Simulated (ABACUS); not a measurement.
# SiRu (Pm-3m) in ABACUS: further runs

The runs below take SiRu through equation of state, with PBE.

Everything below comes from runs of ABACUS 3.10.1. Logs are shortened: lines on timing, memory, paths and dates and some standing lists are left out, and cuts for length are marked.

**1. The crystal as given**

It takes space group Pm-3m (No. 221, cubic). Conventional cell: a = 2.916 Å, b = 2.916 Å, c = 2.916 Å, α = 90.00°, β = 90.00°, γ = 90.00°. Around Ru (site symmetry m-3m) lie 8 Si at 2.53 Å. Around Si (site symmetry m-3m) lie 8 Ru at 2.53 Å.

The cell comes from a database or a generator and needn't be the stable form of this composition.

**2. Equation of state, PBE, 11.66 Å³/atom (volume scaled by 0.94)**

Input file INPUT:

```
INPUT_PARAMETERS
suffix              SiRu
calculation         scf
basis_type          lcao
pseudo_dir          ./
orbital_dir         ./
symmetry            1
dft_functional      pbe
ecutwfc             100
pseudo_rcut         10
nspin               1
nbands              14
ks_solver           genelpa
smearing_method     fd
smearing_sigma      0.00367493
scf_thr             1e-07
scf_nmax            100
mixing_type         broyden
mixing_beta         0.7
cal_force           1
cal_stress          1
out_mul             1
```

Input file STRU:

```
ATOMIC_SPECIES
Ru 101.0700 Ru.upf
Si 28.0850 Si.upf

NUMERICAL_ORBITAL
Ru_confined-atom_7au_4s3p3d1f.orb
Si_confined-atom_7au_3s3p2d1f.orb

LATTICE_CONSTANT
1.8897261246

LATTICE_VECTORS
2.8565946303 0.0000000000 0.0000000000
0.0000000000 2.8565946303 0.0000000000
0.0000000000 0.0000000000 2.8565946303

ATOMIC_POSITIONS
Direct

Ru
0.0
1
0.0000000000 0.0000000000 0.0000000000 1 1 1

Si
0.0
1
0.5000000000 0.5000000000 0.5000000000 1 1 1
```

Input file KPT:

```
K_POINTS
0
Gamma
9 9 9 0 0 0
```

Potentials or basis: PseudoDojo NC SR 0.4.1 PBE standard, TZDP LCAO (the cutoffs set its grid).

Run with:

```
> OMP_NUM_THREADS=1 mpirun -np 4 abacus > log
```

running log:

```text
ABACUS v3.10.1

               Atomic-orbital Based Ab-initio Computation at UStc

 ------------------------------------------------------------------------------------

 READING GENERAL INFORMATION
                           global_out_dir = OUT.SiRu/
                           global_in_card = INPUT
                               pseudo_dir = ./
                              orbital_dir = ./
                                    DSIZE = 4
                                    GSIZE = 1

 READING UNITCELL INFORMATION
                                    ntype = 2
                  lattice constant (Bohr) = 1.88973
              lattice constant (Angstrom) = 1

 READING ATOM TYPE 1
                               atom label = Ru
                      L=0, number of zeta = 4
                      L=1, number of zeta = 3
                      L=2, number of zeta = 3
                      L=3, number of zeta = 1
             number of atom for this type = 1

 READING ATOM TYPE 2
                               atom label = Si
                      L=0, number of zeta = 3
                      L=1, number of zeta = 3
                      L=2, number of zeta = 2
                      L=3, number of zeta = 1
             number of atom for this type = 1

                        TOTAL ATOM NUMBER = 2
DIRECT COORDINATES
    atom                   x                   y                   z     mag                  vx                  vy                  vz
taud_Ru1            0.0000000000        0.0000000000        0.0000000000  0.0000        0.0000000000        0.0000000000        0.0000000000
taud_Si1            0.5000000000        0.5000000000        0.5000000000  0.0000        0.0000000000        0.0000000000        0.0000000000

                          Volume (Bohr^3) = 157.305
                             Volume (A^3) = 23.3102

 Lattice vectors: (Cartesian coordinate: in unit of a_0)
             +2.85659                  +0                  +0
                   +0            +2.85659                  +0
                   +0                  +0            +2.85659
 Reciprocal vectors: (Cartesian coordinate: in unit of 2 pi/a_0)
            +0.350067                  -0                  +0
                   -0           +0.350067                  -0
                   +0                  -0           +0.350067
 The esolver type has been set to : ksdft_lcao

                PAO radial cut off (Bohr) = 10

 Read in pseudopotential file is Ru.upf
                     pseudopotential type = NC
          exchange-correlation functional = PBE
                 nonlocal core correction = 1
                        valence electrons = 16
                                     lmax = 2
                           number of zeta = 4
                     number of projectors = 6
                           L of projector = 0
[... 5 lines left out ...]
                PAO radial cut off (Bohr) = 10

 Read in pseudopotential file is Si.upf
                     pseudopotential type = NC
          exchange-correlation functional = PBE
                 nonlocal core correction = 1
                        valence electrons = 4
                                     lmax = 2
                           number of zeta = 2
                     number of projectors = 6
                           L of projector = 0
                           L of projector = 0
                           L of projector = 1
                           L of projector = 1
                           L of projector = 2
                           L of projector = 2
     initial pseudo atomic orbital number = 14

 SETUP THE ELECTRONS NUMBER
            electron number of element Ru = 16
      total electron number of element Ru = 16
            electron number of element Si = 4
      total electron number of element Si = 4
            AUTOSET number of electrons:  = 20
                           occupied bands = 10
                                   NLOCAL = 64
                                   NBANDS = 14
                                   NBANDS = 14
                                   NLOCAL = 64

%%%%%%%%%%%%%%%%%%%%%%%%%%%%%%%%%%%%%%%%%%%%%%%%%%%%%%%%%%%%%%%%%%%%%%%%%%%%%%%%%%%%%%%%%%%%%%%%%%%%%%%%%%
 Warning: the number of valence electrons in pseudopotential > 8 for Ru: [Kr] 4d7 5s1
 Pseudopotentials with additional electrons can yield (more) accurate outcomes, but may be less efficient.
 If you're confident that your chosen pseudopotential is appropriate, you can safely ignore this warning.
%%%%%%%%%%%%%%%%%%%%%%%%%%%%%%%%%%%%%%%%%%%%%%%%%%%%%%%%%%%%%%%%%%%%%%%%%%%%%%%%%%%%%%%%%%%%%%%%%%%%%%%%%%

 SETUP THE PLANE WAVE BASIS
 energy cutoff for charge/potential (unit:Ry) = 400
[... 77 lines left out ...]
       1  0.00000000  0.00000000  0.00000000  0.0014       0
       2  0.11111111  0.00000000  0.00000000  0.0082       1
       3  0.22222222  0.00000000  0.00000000  0.0082       2
       4  0.33333333  0.00000000  0.00000000  0.0082       3
       5  0.44444444  0.00000000  0.00000000  0.0082       4
       6  0.11111111  0.11111111  0.00000000  0.0165      10
[... 22 lines left out ...]
      29  0.33333333  0.33333333  0.22222222  0.0329     192
      30  0.44444444  0.33333333  0.22222222  0.0658     193
[... 5 further k points ...]

                               nkstot now = 35
[... K-POINTS DIRECT COORDINATES: 35 rows ...]

           k-point number in this process = 35
       minimum distributed K point number = 35
[... stars of the k points ...]

[... K-POINTS CARTESIAN COORDINATES: 35 rows ...]

[... K-POINTS DIRECT COORDINATES: 35 rows ...]

 SETUP PLANE WAVES FOR WAVE FUNCTIONS
     energy cutoff for wavefunc (unit:Ry) = 100
              fft grid for wave functions = [ 36, 36, 36 ]
                    number of plane waves = 3407
                         number of sticks = 277

 PARALLEL PW FOR WAVE FUNCTIONS
     PROC   COLUMNS(POT)             PW
        1             69            851
        2             69            851
        3             69            851
        4             70            854
 --------------- sum -------------------
        4            277           3407

 SET NONLOCAL PSEUDOPOTENTIAL PROJECTORS
 SET NONLOCAL PSEUDOPOTENTIAL PROJECTORS
 max number of nonlocal projetors among all species is 6

 -------------------------------------------
 SELF-CONSISTENT
 -------------------------------------------

 SETUP SEARCHING RADIUS FOR PROGRAM TO SEARCH ADJACENT ATOMS
                  longest orb rcut (Bohr) = 7
   longest nonlocal projector rcut (Bohr) = 1.94
                     search radius (Bohr) = 17.9
              searching radius is (Bohr)) = 17.9
         searching radius unit is (Bohr)) = 1.89
                         PeriodicBoundary = 1
                        Radius(unit:lat0) = 9.46
                                   glayer = [ 5, 5, 5 ]
                             glayer_minus = [ 4, 4, 4 ]

Find the coordinate range of the input atom(unit:lat0).
                                  min_tau = [ -11.4, -11.4, -11.4 ]
                                  max_tau = [ 12.9, 12.9, 12.9 ]
                                BoxNumber = [ 9, 9, 9 ]

 SETUP EXTENDED REAL SPACE GRID FOR GRID INTEGRATION
                          real space grid = [ 36, 36, 36 ]
                 big cell numbers in grid = [ 12, 12, 12 ]
             meshcell numbers in big cell = [ 3, 3, 3 ]
                        extended fft grid = [ 16, 16, 16 ]
                dimension of extened grid = [ 45, 45, 45 ]
                            UnitCellTotal = 125
              Atom number in sub-FFT-grid = 2
    Local orbitals number in sub-FFT-grid = 64
                                ParaV.nnr = 76584
                                 init_chg = atomic

 LCAO ALGORITHM --------------- ION=   1  ELEC=   1--------------------------------

 Density error is 0.080178382387
----------------------------------------------------------
     Energy           Rydberg                 eV
----------------------------------------------------------
 E_KohnSham     -210.6150777242      -2865.5651417620
 E_Harris       -215.2446404125      -2928.5535735713
 E_Fermi        1.6272031410         22.1392345212
----------------------------------------------------------
[... 80 lines left out ...]
 Density error is 2.34005904891e-08
----------------------------------------------------------
     Energy           Rydberg                 eV
----------------------------------------------------------
 E_KohnSham     -210.7014400204      -2866.7401610821
 E_KS(sigma->0) -210.7013036183      -2866.7383052369
 E_Harris       -210.7014409707      -2866.7401740122
 E_band         -2.8704162672        -39.0540168653
 E_one_elec     -51.0999673229       -695.2507232054
 E_Hartree      40.0473630582        544.8723274657
 E_xc           -37.6694374740       -512.5189901015
 E_Ewald        -161.9791254775      -2203.8390635505
 E_entropy(-TS) -0.0002728041        -0.0037116905
 E_descf        0.0000000000         0.0000000000
 E_exx          0.0000000000         0.0000000000
 E_Fermi        1.5684804979         21.3402719735
----------------------------------------------------------

 charge density convergence is achieved
 final etot is -2866.7401611 eV
 EFERMI = 21.340271974 eV

 STATE ENERGY(eV) AND OCCUPATIONS    NSPIN == 1
 1/35 kpoint (Cartesian) = 0.0000 0.0000 0.0000 (657 pws)
       1       -51.8201     0.00274348
       2       -21.7455     0.00274348
       3       -21.7455     0.00274348
       4       -21.7455     0.00274348
       5        7.50467     0.00274348
       6        15.6035     0.00274348
       7        15.6035     0.00274348
       8        20.2561     0.00274348
       9        20.2561     0.00274348
      10        20.2561     0.00274348
      11        24.0452    8.78132e-27
      12        24.0452    8.78132e-27
      13        24.0452    8.78132e-27
      14        30.9081    2.15426e-86
[... 66 lines left out ...]
       1       -51.8132      0.0329218
       2       -21.7859      0.0329218
       3       -21.7816      0.0329218
       4       -21.7380      0.0329218
       5        8.00741      0.0329218
       6        15.7331      0.0329218
       7        15.7562      0.0329218
       8        19.2197      0.0329218
       9        19.6220      0.0329218
      10        20.0259      0.0329218
      11        23.6205    5.15241e-22
      12        24.1394    1.60286e-26
      13        25.3407    5.89652e-37
      14        30.3127    3.83385e-80

[... levels at 29 further k points ...]

 correction force for each atom along direction 1 is 3.60234e-15
 correction force for each atom along direction 2 is 8.78203e-14
 correction force for each atom along direction 3 is -7.87568e-15
------------------------------------------------------------------------------------------
 TOTAL-FORCE (eV/Angstrom)
------------------------------------------------------------------------------------------
                       Ru1         0.0000000000         0.0000000000         0.0000000000
                       Si1         0.0000000000         0.0000000000         0.0000000000
------------------------------------------------------------------------------------------

----------------------------------------------------------------
 TOTAL-STRESS (KBAR)
----------------------------------------------------------------
       266.8467964572        -0.0000000000         0.0000000000
        -0.0000000000       266.8467964572        -0.0000000000
         0.0000000000        -0.0000000000       266.8467964572
----------------------------------------------------------------
 TOTAL-PRESSURE: 266.846796 KBAR

 --------------------------------------------
 !FINAL_ETOT_IS -2866.7401610821484610 eV
 --------------------------------------------
```

It took 8 s on 4 MPI ranks of AMD EPYC 7B13 (Zen 3), shared host; peak memory 0.52 GiB.

What came out:

- Free energy: -2866.7402 eV
- Pressure: 26.7 GPa
- Band gap on the k mesh: none (metal or under the smearing width)
- Mulliken charges: Ru -0.01; Si +0.01 e

Caveat: the atomic orbitals were generated for these runs and aren't a published set; Mulliken charges move with the basis; the basis of atomic orbitals isn't converged, which shifts pressures, moduli and gaps.

**3. Equation of state, PBE, 11.90 Å³/atom (volume scaled by 0.96)**

INPUT is that of step 2.

STRU, as its differences from that of step 2:

```diff
@@ -12,5 +12,5 @@
 LATTICE_VECTORS
-2.8565946303 0.0000000000 0.0000000000
-0.0000000000 2.8565946303 0.0000000000
-0.0000000000 0.0000000000 2.8565946303
+2.8767121567 0.0000000000 0.0000000000
+0.0000000000 2.8767121567 0.0000000000
+0.0000000000 0.0000000000 2.8767121567
```

KPT is that of step 2.

Potentials or basis: PseudoDojo NC SR 0.4.1 PBE standard, TZDP LCAO (the cutoffs set its grid).

Run with:

```
> OMP_NUM_THREADS=1 mpirun -np 4 abacus > log
```

Wall time 7.8 s (4 MPI ranks of AMD EPYC 7B13 (Zen 3), shared host); peak memory 0.48 GiB.

It converged, with:

- Free energy: -2866.8110 eV
- Pressure: 19.2 GPa
- Band gap on the k mesh: none (metal or under the smearing width)

Caveat: the atomic orbitals were generated for these runs and aren't a published set; Mulliken charges move with the basis; the basis of atomic orbitals isn't converged, which shifts pressures, moduli and gaps.

**4. Equation of state, PBE, 12.15 Å³/atom (volume scaled by 0.98)**

INPUT is that of step 3.

STRU, as its differences from that of step 3:

```diff
@@ -12,5 +12,5 @@
 LATTICE_VECTORS
-2.8767121567 0.0000000000 0.0000000000
-0.0000000000 2.8767121567 0.0000000000
-0.0000000000 0.0000000000 2.8767121567
+2.8965521778 0.0000000000 0.0000000000
+0.0000000000 2.8965521778 0.0000000000
+0.0000000000 0.0000000000 2.8965521778
```

KPT is that of step 3.

Run with:

```
> OMP_NUM_THREADS=1 mpirun -np 4 abacus > log
```

Run time: 7.7 s. Hardware: 4 MPI ranks of AMD EPYC 7B13 (Zen 3), shared host; peak memory 0.52 GiB.

Results (log left out):

| Property | Result |
| --- | --- |
| Free energy | -2866.8599 eV |
| Pressure | 12.5 GPa |
| Band gap on the k mesh | none (metal or under the smearing width) |
| Mulliken charges | Ru +0.01; Si -0.01 e |

Caveat: the atomic orbitals were generated for these runs and aren't a published set; Mulliken charges move with the basis; the basis of atomic orbitals isn't converged, which shifts pressures, moduli and gaps.

**5. Equation of state, PBE, 12.40 Å³/atom**

INPUT is that of step 4.

STRU, as its differences from that of step 4:

```diff
@@ -12,5 +12,5 @@
 LATTICE_VECTORS
-2.8965521778 0.0000000000 0.0000000000
-0.0000000000 2.8965521778 0.0000000000
-0.0000000000 0.0000000000 2.8965521778
+2.9161240700 0.0000000000 0.0000000000
+0.0000000000 2.9161240700 0.0000000000
+0.0000000000 0.0000000000 2.9161240700
```

KPT is that of step 4.

Run with:

```
> OMP_NUM_THREADS=1 mpirun -np 4 abacus > log
```

Wall time 7.7 s (4 MPI ranks of AMD EPYC 7B13 (Zen 3), shared host); peak memory 0.48 GiB.

Results (log left out):

```
Free energy            : -2866.8891 eV
Pressure               : 6.4 GPa
Band gap on the k mesh : none (metal or under the smearing width)
Mulliken charges       : Ru +0.01; Si -0.01 e
```

Caveat: the atomic orbitals were generated for these runs and aren't a published set; Mulliken charges move with the basis; the basis of atomic orbitals isn't converged, which shifts pressures, moduli and gaps.

**6. Equation of state, PBE, 12.65 Å³/atom (volume scaled by 1.02)**

INPUT is that of step 5.

STRU, as its differences from that of step 5:

```diff
@@ -12,5 +12,5 @@
 LATTICE_VECTORS
-2.9161240700 0.0000000000 0.0000000000
-0.0000000000 2.9161240700 0.0000000000
-0.0000000000 0.0000000000 2.9161240700
+2.9354367128 0.0000000000 0.0000000000
+0.0000000000 2.9354367128 0.0000000000
+0.0000000000 0.0000000000 2.9354367128
```

KPT is that of step 5.

Potentials or basis: PseudoDojo NC SR 0.4.1 PBE standard, TZDP LCAO (the cutoffs set its grid).

Run with:

```
> OMP_NUM_THREADS=1 mpirun -np 4 abacus > log
```

It took 7.3 s on 4 MPI ranks of AMD EPYC 7B13 (Zen 3), shared host; peak memory 0.48 GiB.

It converged, with:

```yaml
Free_energy: -2866.9004 eV
Pressure: 1.0 GPa
Band_gap_on_the_k_mesh: none (metal or under the smearing width)
Mulliken_charges: Ru +0.02; Si -0.02 e
```

Caveat: the atomic orbitals were generated for these runs and aren't a published set; Mulliken charges move with the basis; the basis of atomic orbitals isn't converged, which shifts pressures, moduli and gaps.

**7. Equation of state, PBE, 12.89 Å³/atom (volume scaled by 1.04)**

INPUT is that of step 6.

STRU, as its differences from that of step 6:

```diff
@@ -12,5 +12,5 @@
 LATTICE_VECTORS
-2.9354367128 0.0000000000 0.0000000000
-0.0000000000 2.9354367128 0.0000000000
-0.0000000000 0.0000000000 2.9354367128
+2.9544985242 0.0000000000 0.0000000000
+0.0000000000 2.9544985242 0.0000000000
+0.0000000000 0.0000000000 2.9544985242
```

KPT is that of step 6.

Run with:

```
> OMP_NUM_THREADS=1 mpirun -np 4 abacus > log
```

It took 7.1 s on 4 MPI ranks of AMD EPYC 7B13 (Zen 3), shared host; peak memory 0.48 GiB.

The run converged. Its results:

```yaml
Free_energy: -2866.8957 eV
Pressure: -3.9 GPa
Band_gap_on_the_k_mesh: none (metal or under the smearing width)
Mulliken_charges: Ru +0.02; Si -0.02 e
```

Caveat: the atomic orbitals were generated for these runs and aren't a published set; Mulliken charges move with the basis; the basis of atomic orbitals isn't converged, which shifts pressures, moduli and gaps.

**8. Equation of state, PBE, 13.14 Å³/atom (volume scaled by 1.06)**

INPUT is that of step 7.

STRU, as its differences from that of step 7:

```diff
@@ -12,5 +12,5 @@
 LATTICE_VECTORS
-2.9544985242 0.0000000000 0.0000000000
-0.0000000000 2.9544985242 0.0000000000
-0.0000000000 0.0000000000 2.9544985242
+2.9733174935 0.0000000000 0.0000000000
+0.0000000000 2.9733174935 0.0000000000
+0.0000000000 0.0000000000 2.9733174935
```

KPT is that of step 7.

Run with:

```
> OMP_NUM_THREADS=1 mpirun -np 4 abacus > log
```

Run time: 6.8 s. Hardware: 4 MPI ranks of AMD EPYC 7B13 (Zen 3), shared host; peak memory 0.48 GiB.

It converged, with:

```yaml
Free_energy: -2866.8765 eV
Pressure: -8.3 GPa
Band_gap_on_the_k_mesh: none (metal or under the smearing width)
Mulliken_charges: Ru +0.02; Si -0.02 e
```

Caveat: the atomic orbitals were generated for these runs and aren't a published set; Mulliken charges move with the basis; the basis of atomic orbitals isn't converged, which shifts pressures, moduli and gaps.

**9. Equation of state, PBE**

Potentials or basis: PseudoDojo NC SR 0.4.1 PBE standard, TZDP LCAO (the cutoffs set its grid).

No new run: the results of the series are fitted here.

Results:

- Equilibrium volume: 12.69 Å³/atom
- Bulk modulus: 260 GPa
- Pressure derivative of the bulk modulus: 4.2

Energy against volume, from the lowest point:
| volume (Å³/atom) | energy (meV/atom) |
| --- | --- |
| 11.655 | 80.11 |
| 11.903 | 44.71 |
| 12.151 | 20.25 |
| 12.399 | 5.65 |
| 12.647 | 0.00 |
| 12.895 | 2.36 |
| 13.143 | 11.96 |

Caveat: the atomic orbitals were generated for these runs and aren't a published set; the basis of atomic orbitals isn't converged, which shifts pressures, moduli and gaps.
